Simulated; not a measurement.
MnTlCl3:

```
CELL_PARAMETERS angstrom
5.06927 0.00000 0.00000
0.00000 5.06927 0.00000
0.00000 0.00000 5.06927
ATOMIC_POSITIONS crystal
Tl 0.00000 0.00000 0.00000
Mn 0.50000 0.50000 0.50000
Cl 0.50000 0.00000 0.50000
Cl 0.50000 0.50000 0.00000
Cl 0.00000 0.50000 0.50000
```

The cell comes from a database or a generator and needn't be the stable form of this composition.

Alike in all runs: program unnamed; functional PBE; potentials or basis built-in PAW; cutoff 420 eV (not typed: the program's choice for these potentials); k mesh 5 × 5 × 5; occupations fermi-dirac, width 0.05 eV.

**Question.** Only the start or the spin constraint differs. Which run ends lowest in energy?
A. collinear spin, ferromagnetic start of up to 1 μB; fixed moment 1
B. collinear spin, ferromagnetic start of up to 5 μB; fixed moment 5
C. collinear spin, ferromagnetic start of up to 3 μB; fixed moment 3
D. collinear spin, ferromagnetic start of up to 4 μB; fixed moment 4
E. collinear spin, ferromagnetic start of up to 2 μB; fixed moment 2
F. collinear spin, ferromagnetic start of up to 6 μB; fixed moment 6

**Answer.** B.

```csv
start,free energy over the lowest (meV/atom),net moment (μB),site or absolute moments (μB),gap
"collinear spin, ferromagnetic start of up to 1 μB; fixed moment 1",471.9,1.00,Tl +0.01; Mn +0.91; Cl -0.00,-
"collinear spin, ferromagnetic start of up to 3 μB; fixed moment 3",299.7,3.00,Tl +0.00; Mn +2.75; Cl -0.00,-
"collinear spin, ferromagnetic start of up to 6 μB; fixed moment 6",476.2,6.00,Tl +0.18; Mn +4.43; Cl +0.21,-
"collinear spin, ferromagnetic start of up to 4 μB; fixed moment 4",136.3,4.00,Tl +0.00; Mn +3.66; Cl +0.02,-
"collinear spin, ferromagnetic start of up to 2 μB; fixed moment 2",406.0,2.00,Tl +0.00; Mn +1.84; Cl -0.01,-
"collinear spin, program default start; fixed moment 0",601.2,0.00,-,-
"collinear spin, ferromagnetic start of up to 8 μB; fixed moment 8",1587.5,8.00,Tl +0.87; Mn +4.47; Cl +0.42,-
"collinear spin, ferromagnetic start of up to 5 μB; fixed moment 5",0.0,5.00,Tl +0.00; Mn +4.39; Cl +0.07,-
```

All polarised runs hold their moment fixed, so the table maps the energy against it. A still lower state may exist.

Caveats: the total moment is fixed, so each spin has its own Fermi level; a cell with one magnetic atom can't hold antiferromagnetic order, which such compounds often take (some runs).

Cost: 8 timed runs behind this (PBE single point; inputs of 5 atoms) took 2.6 to 31 s of wall time each (median 4.1 s), on 2 threads of Arm Neoverse V2. Launch command: `dft run input.yaml --threads 2 --pin off --max-ram 5632MiB --backend cpu --events-out ev --progress --plain --runs-dir out`. The hosts were shared, and the program was a development build.
